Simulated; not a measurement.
**How fast does Li move in BP?**

Method: DFT PBE, scalar-relativistic, plane waves, PAW. Run with 420 eV cutoff, 2×2×2 k-mesh, shifted by half a step, Gaussian smearing of 0.02 eV, no spin polarisation.

Host crystal, relaxed:

```
B P
1.0
     0.00000    2.27410    2.27410
     2.27410    0.00000    2.27410
     2.27410    2.27410    0.00000
B P
1 1
Direct
  0.00000 0.00000 0.00000
  0.25000 0.25000 0.25000
```

In a supercell of 32 host sites with charge +1, interstitial Li hops to an equivalent place, moving 3.22 Å. Climbing-image nudged elastic band at fixed cell; the order of the saddle wasn't checked, and the small cell leaves errors of about a tenth of an eV.

```
image path (Å) E − E(0) (eV)
    0      0.00          0.000
    1      0.57          0.795
    2      1.14          1.535
    3      1.85          0.884
    4      2.56          1.369
    5      3.26          1.078
    6      3.97          0.000
```

Problem. What are the barriers forward and back, and what attempt frequency does the shape suggest?

Solution. Forward 1.54 eV, back 1.54 eV, the ends being level. For a sinusoidal profile E_b sin²(πx/l), with the Li atom alone moving, ν = (1/l)√(E_b/2m) = 1.0×10¹³ s⁻¹, within an order of magnitude of the customary 10¹³ s⁻¹; a true prefactor needs the vibrations at the minimum and at the saddle.

Problem. With ν = 10¹³ s⁻¹, give the forward jump rate along this one path, the wait 1/k for that jump, the diffusivity D ≈ l²k and the distance √(Dt) covered in an hour at 300, 600 and 1000 K, taking the host as solid throughout.

Solution. k = ν exp(−E_b/k_BT):
```
T (K) k (1/s) wait (s) D (cm²/s)  √(Dt) in 1 h (nm)
  300  1.6×10⁻¹³  6.2×10¹²  1.7×10⁻²⁸           7.7×10⁻⁶
  600        1.3      0.79  1.3×10⁻¹⁵                 22
 1000    1.8×10⁵  5.5×10⁻⁶  1.9×10⁻¹⁰               8249
```

D = l²k holds for six equivalent jumps in three dimensions (z l²k/6) and is a scale otherwise. Long-range transport needs a connected net of such jumps, and traps slow it. D is that of an interstitial already there. An error of 0.1 eV in the barrier changes k by a factor of 48 at 300 K and 3.2 at 1000 K.

Cost: 1 run of about 6.2 core-minutes, on Intel Xeon 6975P-C (Granite Rapids) (shared hosts).